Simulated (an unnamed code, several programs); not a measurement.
Ba₂NCl (R-3m) from a database structure, relaxed with PBE in the unnamed code (plane waves, PAW): space group R-3m (No. 166), trigonal; a = 4.123 Å, c = 22.978 Å in the conventional setting, 28.19 Å³ an atom. Around Ba lie 3 N at 2.80 Å and 3 Cl at 3.35 Å; around N lie 6 Ba at 2.80 Å; around Cl lie 6 Ba at 3.35 Å. The cell was then scaled with its shape and fractional coordinates held, which makes it stiffer than a relaxed compression. Spin-unpolarised throughout; all numbers are computed.

| V (Å³/atom) | E (meV/atom) |
| --- | --- |
| 26.496 | 15.64 |
| 27.342 | 3.74 |
| 28.187 | 0.00 |
| 29.878 | 12.27 |

(1) Pass a cubic E = c₀ + c₁u + c₂u² + c₃u³, with u = V − 27.976 Å³, through these points.

(2) Where is the minimum, and what bulk modulus follows?

(3) Predict the energy and the pressure at the withheld volume, 29.033 Å³.

Answers

(1) c₀ = 0.24, c₁ = -2.174, c₂ = 5.085, c₃ = -0.3236 (meV and Å³).

(2) dE/du = 0 at u = +0.218, so V₀ = 28.19 Å³. B = V₀ d²E/dV² = 28.19 × (2c₂ + 6c₃u) = 28.19 × 9.746 = 275 meV/Å³, and 1 meV/Å³ is 0.16022 GPa: 44 GPa. A third-order Birch-Murnaghan fit to all five points gives 28.20 Å³ and 44 GPa.

(3) With u = +1.057: E ≈ 3.24 meV and P = −dE/dV ≈ -1.20 GPa. The run gives 3.20 meV and, from its stress, -1.19 GPa.

Timing: 5 of the runs behind this (PBE single point; inputs of 4 atoms) took 2.5 to 2.9 s of wall time each (median 2.8 s), on 2 threads of Arm Neoverse V1. Launch command: `dft run input.yaml --threads 2 --pin off --max-ram 2764MiB --backend cpu --events-out ev --progress --plain --runs-dir out`. The hosts were shared, and the unnamed code was a development build.
